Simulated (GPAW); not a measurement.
SnS2 (Berndtite-2T):

```
CELL_PARAMETERS angstrom
3.63900 0.00000 0.00000
-1.81950 3.15147 0.00000
0.00000 0.00000 5.86800
ATOMIC_POSITIONS crystal
Sn 0.00000 0.00000 0.00000
S 0.66667 0.33333 0.75000
S 0.33333 0.66667 0.25000
```

Base run:

```yaml
Program: GPAW 26.7.0
Functional: GLLB-SC
Potentials_or_basis: the program's PAW data sets (release 1.2.1) made for this functional
Cutoff: 400 eV
Basis: pw
k_mesh: 7 × 7 × 4
Occupations: fermi-dirac, width 0.001 eV
Spin: no spin polarisation
```

Its results: band gap on the k mesh, kohn-sham part alone 1.82 eV, indirect (least direct gap 2.24 eV); electronic dielectric tensor (diagonal) 6.83, 6.83, 5.03.

Problem. The run is repeated on the same cell with these changes: functional from GLLB-SC to AM05; potentials or basis from the program's PAW data sets (release 1.2.1) made for this functional to PAW data sets generated in the run's folder for this functional. What comes out?

Solution. Band gap on the k mesh 1.41 eV, indirect (least direct gap 1.89 eV); electronic dielectric tensor (diagonal) 8.02, 8.02, 5.89.

Caveats: the long-wavelength limit can be off by a per cent or two; spin-orbit coupling is left out, which moves the levels of the heavy elements; an odd mesh through Γ misses points on the zone boundary, where band edges often lie; a model potential gives levels but no total energy (some runs); response on these states lacks terms of the Hamiltonian (some runs).

Time and hardware: of two timed runs behind this (inputs of 3 atoms), the shorter took 6.8 min of wall time and the longer 7.2 min, on one thread of Intel Xeon at 2.5 GHz (Skylake/Cascade Lake). The hosts were shared with other jobs, which can slow a run.
